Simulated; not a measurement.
# Cu: a single-point run

The task is a single-point run on Cu.

Computed with an electronic-structure code (DFT, PBE, all-electron LAPW, scalar-relativistic, unless a step's input says otherwise).

### 1 The system as given

It takes space group Fm-3m (No. 225, cubic). The conventional cell has a = 3.615 Å, b = 3.615 Å, c = 3.615 Å, α = 90.00°, β = 90.00°, γ = 90.00°. Cu (site symmetry m-3m) has 12 Cu at 2.56 Å as nearest neighbours.

Coordinates:

```cif
data_structure
_symmetry_space_group_name_H-M 'Fm-3m'
_symmetry_Int_Tables_number 225
_cell_length_a 3.6150
_cell_length_b 3.6150
_cell_length_c 3.6150
_cell_angle_alpha 90.000
_cell_angle_beta 90.000
_cell_angle_gamma 90.000
_cell_volume 47.24
loop_
_atom_site_label
_atom_site_type_symbol
_atom_site_symmetry_multiplicity
_atom_site_Wyckoff_symbol
_atom_site_fract_x
_atom_site_fract_y
_atom_site_fract_z
_atom_site_occupancy
Cu1 Cu 4 a 0.00000 0.00000 0.00000 1
```

### 2 The calculation

The input, input.yaml:

```yaml
crystal:
  lattice:
    - [0.0, 1.8075, 1.8075]
    - [1.8075, 0.0, 1.8075]
    - [1.8075, 1.8075, 0.0]
  atoms:
    - { symbol: Cu, position: [0.0, 0.0, 0.0] }
kpoints:
  mp_grid: { grid: [19, 19, 19] }
  band_path:
    path:
      - [0.0, 0.0, 0.0]
      - [0.5, 0.0, 0.5]
      - [0.625, 0.25, 0.625]
      - [0.375, 0.375, 0.75]
      - [0.0, 0.0, 0.0]
      - [0.5, 0.5, 0.5]
      - [0.5, 0.25, 0.75]
      - [0.5, 0.0, 0.5]
    npoints: 14
scf:
  occupations: { method: fermi_dirac, width: 0.08 }
  max_iter: 50
hamiltonian:
  xc: pbe
  pseudopotentials: { kind: all_electron, lapw: { basis_error: 0.00025 } }
output:
  forces: true
  stress: true
  eigenvalues: true
  populations: true
ENCUT: 400
```

On the command line:

```bash
> dft run input.yaml --threads 1 --pin off --max-ram 2048MiB --backend cpu --events-out ev --progress --plain --runs-dir out
```

**Question.** How will this run end, and is anything wrong with its input?

The run ended at the input check. Its message: «line 32 column 1: unknown field `ENCUT`, expected one of crystal, accuracy, basis, kpoints, hamiltonian, magnetization, ...»

In the input, ENCUT is 400. The input holds a keyword that this program doesn't have at that place; such names come from other codes or other sections.

What to do: delete ENCUT.
